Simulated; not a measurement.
TlFe2S2:

```
CELL_PARAMETERS angstrom
-1.81301 1.81301 7.26446
1.81301 -1.81301 7.26446
1.81301 1.81301 -7.26446
ATOMIC_POSITIONS crystal
Tl 0.00000 0.00000 0.00000
Fe 0.25000 0.75000 0.50000
Fe 0.75000 0.25000 0.50000
S 0.35272 0.35272 0.00000
S 0.64728 0.64728 0.00000
```

The cell comes from a database or a generator and needn't be the stable form of this composition.

Base run:

- Program: an electronic-structure code
- Functional: LDA
- Potentials or basis: built-in PAW
- Cutoff: 420 eV (not typed: the program's choice for these potentials)
- k mesh: 10 × 10 × 10
- Occupations: fermi-dirac, width 0.05 eV
- Spin: collinear spin, ferromagnetic start
- Starting moments: [0.0, 3.0, 3.0, 0.0, 0.0] μB
- Hubbard terms: Fe d U = 2 eV

Its results: band gap on the k mesh none (metal or under the smearing width); pressure -4.7 GPa; net moment 6.24 μB per cell; site moments Tl +0.04; Fe +2.83; S +0.08 μB; largest force 0.142 eV/Å.

Question: The run is repeated on the same cell with these changes: hubbard terms from Fe d U = 2 eV to Fe d U = 3 eV. What comes out?

Answer: Band gap on the k mesh none (metal or under the smearing width); pressure -2.1 GPa; net moment 6.28 μB per cell; site moments Tl +0.04; Fe +2.83; S +0.07 μB; largest force 0.043 eV/Å.

Caveats: the magnetic or orbital state may not be the lowest; spin-orbit coupling is left out, which moves the levels of the heavy elements; only a ferromagnetic start was run, and an antiferromagnetic order may lie lower in energy; the PAW data sets come from PBE, with cores solved anew for the run's functional, which leaves a small shift of forces and pressure.

Run times: of two timed runs behind this (LDA+U band structure; inputs of 5 atoms), the shorter took 61 s of wall time and the longer 5 min, on 2 threads of Arm Neoverse V1. Launch command: `dft run input.yaml --threads 2 --pin off --max-ram 5632MiB --backend cpu --events-out ev --progress --plain --runs-dir out`. The hosts were shared, so the times are rough. The program was a development build.
